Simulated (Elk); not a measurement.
Runs of Elk 11.2.3 (patched build) on GaSb. It takes space group F-43m (No. 216, cubic). Conventional cell: a = 6.118 Å, b = 6.118 Å, c = 6.118 Å, α = 90.00°, β = 90.00°, γ = 90.00°. Sb (site symmetry -43m) has 4 Ga at 2.65 Å as nearest neighbours. Ga (site symmetry -43m) has 4 Sb at 2.65 Å as nearest neighbours. 

```csv
task,level,potentials or basis,spin,band path,tasks,muffin-tin radii,gmaxvr,lmaxapw,rgkmax,gap on the mesh (eV),V0 of scaled cells (Å³/atom),B0 (GPa)
single point,PBEsol,APW+lo converged,off,-,"[0, 33, 43, 53]","Sb 2.44, Ga 2.25 bohr",20,10,10,none,-,-
equation of state,LDA,APW+lo converged,off,-,-,"Ga 2.25, Sb 2.44 bohr",20,10,10,-,27.68,(b)
single point,PBE,APW+lo,off,-,[0],"Sb 2.44, Ga 2.25 bohr",14,9,8,none,-,-
equation of state,PBEsol,APW+lo converged,off,-,-,"Ga 2.25, Sb 2.44 bohr",20,10,10,-,28.55,51
equation of state,PBE,APW+lo converged,off,-,-,"Sb 2.44, Ga 2.25 bohr",20,10,10,-,30.01,45
band structure,TB-mBJ,APW+lo,off,G-X-W-K-G-L-U-W-L-K,"[0, 21]","Ga 2.25, Sb 2.44 bohr",14,9,8,(a),-,-
single point,PBE,APW+lo converged,off,-,"[0, 33, 43, 53]","Sb 2.44, Ga 2.25 bohr",20,10,10,none,-,-
```

Alike in all rows: cell as given; k mesh 8 × 8 × 8; smearing fermi-dirac 0.05 eV.

Question: Fill in the values left out.

Answer: (a) 0.92; (b) 54.

Caveats: this crystal is a semiconductor, whose small gap the functional closes, so the metal is an error of the method (some runs); this is a model potential without an energy functional, so only levels have meaning (some runs); spin-orbit coupling is left out, which moves the levels of the heavy elements (some runs).

A k mesh can miss the band edges, and the runs leave out spin-orbit coupling on Ga, Sb.

A gap of «none» marks a metal or a gap under the smearing width.

Not every run made on this cell is shown here.

Wall times with 2 atoms in the input: PBEsol single point, 81 s on 4 threads; PBE single point (3 runs), 22 s to 11 min each on 4 threads; TB-mBJ band structure, 3.8 min on 4 threads; LDA equation of state, 11 min on 4 threads; PBEsol equation of state, 18 min on 2 threads. They ran on various Arm Neoverse and Intel Xeon processors. Launch command of the longest: `OMP_NUM_THREADS=2 elk`. This isn't a like-for-like benchmark. The hosts were shared with other jobs.
